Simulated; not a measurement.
# BaAlGeH: 30 steps of 0.5 fs from 300 K

The calculation used an electronic-structure code, DFT, LDA, all-electron LAPW, scalar-relativistic.

Command: `dft run input.yaml --threads 2 --pin off --max-ram 6144MiB --backend cpu --events-out ev --progress --plain --runs-dir out` The run took 9.7 min on 2 threads of Arm Neoverse V2, with other jobs on the host, peak memory 0.61 GiB.

```yaml
crystal:
  lattice:
    - [4.34484, 0.0, 0.0]
    - [-2.17242, 3.7627418154, 0.0]
    - [0.0, 0.0, 5.21606]
  atoms:
    - { symbol: Ba, position: [0.0, 0.0, 0.0] }
    - { symbol: Al, position: [0.6666666667, 0.3333333333, 0.5395] }
    - { symbol: Ge, position: [0.3333333333, 0.6666666667, 0.4551] }
    - { symbol: H, position: [0.6666666667, 0.3333333333, 0.8703] }
kpoints:
  mp_grid: { grid: [5, 5, 4] }
scf:
  occupations: { method: fermi_dirac, width: 0.08 }
hamiltonian:
  xc: lda
  pseudopotentials: { kind: all_electron, lapw: { basis_error: 0.001 } }
output:
  forces: true
  stress: true
md:
  timestep: 0.5
  n_steps: 30
  ensemble: nvt_langevin
  temperature: 300
  initial_velocities: maxwell_boltzmann
  seed: 942639
```

Spin–orbit coupling is left out, though it moves levels of the heavy atoms by tenths of an eV or more.

The cell comes from COD entry 4302558, which wasn't checked; take it as a given geometry.

Each frame lists Cartesian positions (Å) and forces (eV/Å). Free energies count from the first step, -284840.5822 eV.

Step 0 (t = 0.0 fs): E = 0.0 meV, T = 225 K

```
Ba    0.0000    0.0000    0.0000     0.000   0.000   0.018
Al    2.1724    1.2542    2.8141     0.000   0.000  -0.073
Ge    0.0000    2.5085    2.3738     0.000   0.000  -0.040
H     2.1724    1.2542    4.5395     0.000   0.000   0.094
```

Step 1 (t = 0.5 fs): E = -0.5 meV, T = 236 K

```
Ba   -0.0003    0.0005   -0.0003     0.007   0.002   0.026
Al    2.1726    1.2549    2.8168     0.003  -0.012  -0.045
Ge    0.0006    2.5072    2.3734    -0.002   0.016  -0.030
H     2.1756    1.2568    4.5497    -0.008  -0.006   0.048
```

Step 2 (t = 1.0 fs): E = -0.6 meV, T = 214 K

```
Ba   -0.0006    0.0011   -0.0007     0.014   0.004   0.034
Al    2.1727    1.2555    2.8194     0.007  -0.023  -0.016
Ge    0.0013    2.5058    2.3730    -0.004   0.032  -0.020
H     2.1790    1.2594    4.5600    -0.016  -0.012   0.002
```

Step 3 (t = 1.5 fs): E = -0.2 meV, T = 200 K

```
Ba   -0.0009    0.0016   -0.0010     0.021   0.005   0.041
Al    2.1728    1.2559    2.8216     0.011  -0.033   0.013
Ge    0.0019    2.5044    2.3727    -0.006   0.047  -0.010
H     2.1828    1.2618    4.5702    -0.026  -0.018  -0.044
```

Step 4 (t = 2.0 fs): E = +0.7 meV, T = 194 K

```
Ba   -0.0012    0.0022   -0.0014     0.029   0.006   0.048
Al    2.1729    1.2562    2.8237     0.015  -0.042   0.041
Ge    0.0026    2.5031    2.3724    -0.008   0.061   0.000
H     2.1866    1.2647    4.5804    -0.035  -0.026  -0.089
```

Step 5 (t = 2.5 fs): E = +2.1 meV, T = 194 K

```
Ba   -0.0014    0.0027   -0.0018     0.035   0.010   0.056
Al    2.1729    1.2564    2.8259     0.019  -0.050   0.066
Ge    0.0031    2.5018    2.3721    -0.010   0.075   0.009
H     2.1900    1.2684    4.5905    -0.044  -0.035  -0.131
```

Step 6 (t = 3.0 fs): E = +3.9 meV, T = 190 K

```
Ba   -0.0014    0.0031   -0.0023     0.041   0.015   0.064
Al    2.1729    1.2567    2.8282     0.024  -0.057   0.087
Ge    0.0037    2.5004    2.3718    -0.012   0.089   0.018
H     2.1935    1.2730    4.6001    -0.053  -0.047  -0.169
```

Step 7 (t = 3.5 fs): E = +5.8 meV, T = 179 K

```
Ba   -0.0014    0.0035   -0.0028     0.046   0.021   0.071
Al    2.1727    1.2569    2.8305     0.031  -0.064   0.102
Ge    0.0042    2.4991    2.3716    -0.015   0.103   0.026
H     2.1967    1.2775    4.6086    -0.061  -0.060  -0.200
```

Step 8 (t = 4.0 fs): E = +8.0 meV, T = 215 K

```
Ba   -0.0013    0.0040   -0.0033     0.050   0.026   0.079
Al    2.1723    1.2571    2.8329     0.039  -0.071   0.115
Ge    0.0048    2.4977    2.3713    -0.021   0.117   0.034
H     2.1994    1.2818    4.6169    -0.068  -0.072  -0.229
```

Step 9 (t = 4.5 fs): E = +10.7 meV, T = 214 K

```
Ba   -0.0011    0.0044   -0.0036     0.055   0.031   0.087
Al    2.1718    1.2572    2.8353     0.049  -0.078   0.129
Ge    0.0056    2.4962    2.3711    -0.028   0.132   0.042
H     2.2025    1.2863    4.6256    -0.076  -0.084  -0.259
```

Step 10 (t = 5.0 fs): E = +13.6 meV, T = 230 K

```
Ba   -0.0010    0.0050   -0.0040     0.059   0.036   0.095
Al    2.1713    1.2572    2.8378     0.059  -0.085   0.141
Ge    0.0062    2.4946    2.3710    -0.034   0.146   0.051
H     2.2057    1.2906    4.6342    -0.084  -0.097  -0.287
```

Step 11 (t = 5.5 fs): E = +16.5 meV, T = 232 K

```
Ba   -0.0009    0.0055   -0.0044     0.062   0.040   0.104
Al    2.1710    1.2572    2.8406     0.066  -0.092   0.149
Ge    0.0068    2.4930    2.3710    -0.039   0.160   0.058
H     2.2077    1.2946    4.6422    -0.089  -0.109  -0.311
```

Step 12 (t = 6.0 fs): E = +19.4 meV, T = 252 K

```
Ba   -0.0008    0.0061   -0.0048     0.063   0.045   0.113
Al    2.1707    1.2571    2.8435     0.073  -0.098   0.155
Ge    0.0074    2.4913    2.3711    -0.045   0.175   0.065
H     2.2083    1.2990    4.6498    -0.091  -0.122  -0.333
```

Step 13 (t = 6.5 fs): E = +22.6 meV, T = 234 K

```
Ba   -0.0007    0.0067   -0.0051     0.062   0.052   0.122
Al    2.1704    1.2572    2.8464     0.079  -0.104   0.160
Ge    0.0080    2.4897    2.3713    -0.052   0.190   0.072
H     2.2080    1.3038    4.6576    -0.089  -0.137  -0.354
```

Step 14 (t = 7.0 fs): E = +25.7 meV, T = 243 K

```
Ba   -0.0005    0.0073   -0.0054     0.059   0.058   0.130
Al    2.1700    1.2570    2.8493     0.086  -0.110   0.164
Ge    0.0085    2.4880    2.3715    -0.059   0.204   0.079
H     2.2069    1.3086    4.6649    -0.086  -0.152  -0.373
```

Step 15 (t = 7.5 fs): E = +28.6 meV, T = 234 K

```
Ba   -0.0003    0.0078   -0.0056     0.055   0.065   0.138
Al    2.1694    1.2567    2.8522     0.093  -0.114   0.165
Ge    0.0089    2.4863    2.3718    -0.067   0.217   0.085
H     2.2048    1.3132    4.6712    -0.080  -0.167  -0.388
```

Step 16 (t = 8.0 fs): E = +30.8 meV, T = 232 K

```
Ba   -0.0002    0.0083   -0.0058     0.048   0.069   0.146
Al    2.1688    1.2562    2.8550     0.100  -0.118   0.162
Ge    0.0094    2.4845    2.3721    -0.077   0.229   0.090
H     2.2013    1.3169    4.6760    -0.071  -0.180  -0.398
```

Step 17 (t = 8.5 fs): E = +32.3 meV, T = 248 K

```
Ba    0.0000    0.0089   -0.0060     0.040   0.072   0.153
Al    2.1681    1.2557    2.8577     0.108  -0.123   0.154
Ge    0.0100    2.4826    2.3723    -0.089   0.241   0.093
H     2.1972    1.3201    4.6791    -0.060  -0.190  -0.401
```

Step 18 (t = 9.0 fs): E = +33.7 meV, T = 251 K

```
Ba    0.0002    0.0095   -0.0063     0.032   0.073   0.161
Al    2.1673    1.2553    2.8604     0.117  -0.129   0.145
Ge    0.0105    2.4807    2.3726    -0.101   0.254   0.096
H     2.1928    1.3227    4.6814    -0.048  -0.199  -0.402
```

Step 19 (t = 9.5 fs): E = +34.9 meV, T = 252 K

```
Ba    0.0004    0.0102   -0.0066     0.024   0.073   0.168
Al    2.1665    1.2550    2.8633     0.125  -0.135   0.134
Ge    0.0112    2.4788    2.3727    -0.114   0.267   0.100
H     2.1879    1.3243    4.6836    -0.035  -0.204  -0.402
```

Step 20 (t = 10.0 fs): E = +36.1 meV, T = 231 K

```
Ba    0.0005    0.0109   -0.0069     0.015   0.071   0.175
Al    2.1658    1.2547    2.8660     0.133  -0.142   0.124
Ge    0.0118    2.4770    2.3728    -0.127   0.279   0.103
H     2.1830    1.3254    4.6859    -0.021  -0.208  -0.403
```

Step 21 (t = 10.5 fs): E = +37.6 meV, T = 275 K

```
Ba    0.0007    0.0117   -0.0071     0.006   0.069   0.182
Al    2.1652    1.2545    2.8686     0.141  -0.149   0.115
Ge    0.0124    2.4751    2.3729    -0.139   0.292   0.106
H     2.1780    1.3269    4.6881    -0.008  -0.212  -0.403
```

Step 22 (t = 11.0 fs): E = +39.1 meV, T = 287 K

```
Ba    0.0010    0.0125   -0.0074    -0.003   0.068   0.189
Al    2.1648    1.2544    2.8714     0.147  -0.157   0.103
Ge    0.0132    2.4731    2.3729    -0.151   0.307   0.109
H     2.1727    1.3289    4.6897     0.007  -0.218  -0.402
```

Step 23 (t = 11.5 fs): E = +40.6 meV, T = 297 K

```
Ba    0.0014    0.0134   -0.0076    -0.014   0.068   0.196
Al    2.1644    1.2544    2.8743     0.153  -0.166   0.089
Ge    0.0140    2.4711    2.3730    -0.164   0.322   0.112
H     2.1662    1.3311    4.6906     0.024  -0.224  -0.397
```

Step 24 (t = 12.0 fs): E = +41.8 meV, T = 304 K

```
Ba    0.0017    0.0142   -0.0078    -0.025   0.066   0.204
Al    2.1642    1.2545    2.8772     0.159  -0.175   0.071
Ge    0.0149    2.4692    2.3731    -0.178   0.337   0.114
H     2.1592    1.3331    4.6903     0.044  -0.229  -0.388
```

Step 25 (t = 12.5 fs): E = +42.4 meV, T = 268 K

```
Ba    0.0020    0.0151   -0.0081    -0.036   0.062   0.211
Al    2.1642    1.2547    2.8800     0.164  -0.186   0.050
Ge    0.0159    2.4672    2.3732    -0.190   0.353   0.114
H     2.1526    1.3338    4.6889     0.062  -0.229  -0.375
```

Step 26 (t = 13.0 fs): E = +42.5 meV, T = 217 K

```
Ba    0.0023    0.0159   -0.0085    -0.045   0.054   0.217
Al    2.1641    1.2549    2.8823     0.169  -0.196   0.028
Ge    0.0167    2.4654    2.3733    -0.201   0.366   0.114
H     2.1469    1.3327    4.6865     0.077  -0.224  -0.359
```

Step 27 (t = 13.5 fs): E = +42.3 meV, T = 221 K

```
Ba    0.0026    0.0167   -0.0089    -0.054   0.045   0.222
Al    2.1640    1.2551    2.8845     0.173  -0.207   0.004
Ge    0.0174    2.4637    2.3734    -0.211   0.378   0.113
H     2.1416    1.3309    4.6832     0.092  -0.215  -0.339
```

Step 28 (t = 14.0 fs): E = +41.9 meV, T = 204 K

```
Ba    0.0029    0.0175   -0.0094    -0.063   0.034   0.227
Al    2.1639    1.2552    2.8866     0.177  -0.216  -0.024
Ge    0.0180    2.4621    2.3734    -0.220   0.389   0.111
H     2.1362    1.3289    4.6790     0.107  -0.207  -0.315
```

Step 29 (t = 14.5 fs): E = +41.5 meV, T = 210 K

```
Ba    0.0032    0.0183   -0.0098    -0.072   0.024   0.233
Al    2.1639    1.2550    2.8889     0.179  -0.224  -0.055
Ge    0.0186    2.4605    2.3734    -0.228   0.397   0.109
H     2.1312    1.3265    4.6743     0.120  -0.197  -0.288
```

Step 30 (t = 15.0 fs): E = +41.3 meV, T = 199 K

```
Ba    0.0034    0.0189   -0.0104    -0.080   0.013   0.240
Al    2.1642    1.2549    2.8914     0.181  -0.231  -0.090
Ge    0.0192    2.4591    2.3735    -0.234   0.405   0.107
H     2.1264    1.3240    4.6695     0.133  -0.187  -0.257
```

(1) What is the mean temperature over the last 16 frames?

Results:

(1) 246 K; so short a run of so small a cell isn't equilibrated.
